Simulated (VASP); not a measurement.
## MnPd under changes of volume

One of the cells (15.133 Å³/atom); the others are scaled copies at fixed shape and fractional positions:

```
CELL_PARAMETERS angstrom
2.89605 0.00000 0.00000
0.00000 2.89605 0.00000
0.00000 0.00000 3.60874
ATOMIC_POSITIONS crystal
Pd 0.50000 0.50000 0.50000
Mn 0.00000 0.00000 0.00000
```

| Quantity | Value |
| --- | --- |
| Program | VASP 6.6.1 |
| Functional | PBE |
| Potentials or basis | VASP PAW PBE potentials, release 64 (Pd, Mn_pv) |
| Cutoff | 520 eV |
| k mesh | 9 × 9 × 8 |
| Occupations | fermi-dirac, width 0.05 eV |
| Spin | collinear spin, ferromagnetic start |
| Starting moments | [0.0, 4.0] μB |

```tsv
volume (Å³/atom)	energy over the lowest point (meV/atom)	pressure (GPa)	moment (μB per cell)
13.947	48.45	13.5	4.30
14.243	26.69	9.7	4.33
14.540	11.83	6.2	4.36
15.133	0.00	0.3	4.40
15.430	1.77	-2.2	4.42
15.727	?	?	?
```

Question: What does the run at 15.727 Å³/atom give?

Answer: Energy over the lowest point 7.91 meV/atom; pressure -4.5 GPa; moment 4.43 μB per cell.

Worked out: A Birch-Murnaghan fit of order 3 (a polynomial in V^(-2/3)) to the other rows has its minimum at 15.17 Å³/atom with B0 = V·E''(V) = 134 GPa and B' = 4.9 at fixed shape and positions, which overstates the stiffness. It gives 7.93 meV/atom at 15.727 Å³/atom, against the run's 7.91, and -dE/dV = -4.4 GPa, against -4.5. A straight line through the other rows of the moment, of slope 0.0796 μB per Å³/atom, extrapolates to 4.45 μB, against the run's 4.43.

Energies are extrapolated to zero smearing.

Timing: 6 timed runs behind this (PBE equation of state; inputs of 2 atoms) took 57 to 69 s of wall time each (median 60 s), on one MPI rank of Intel Xeon Platinum 8488C (Sapphire Rapids). Launch command: `mpirun -np 1 vasp_std > vasp.out`. The hosts were shared with other jobs, which can slow a run.
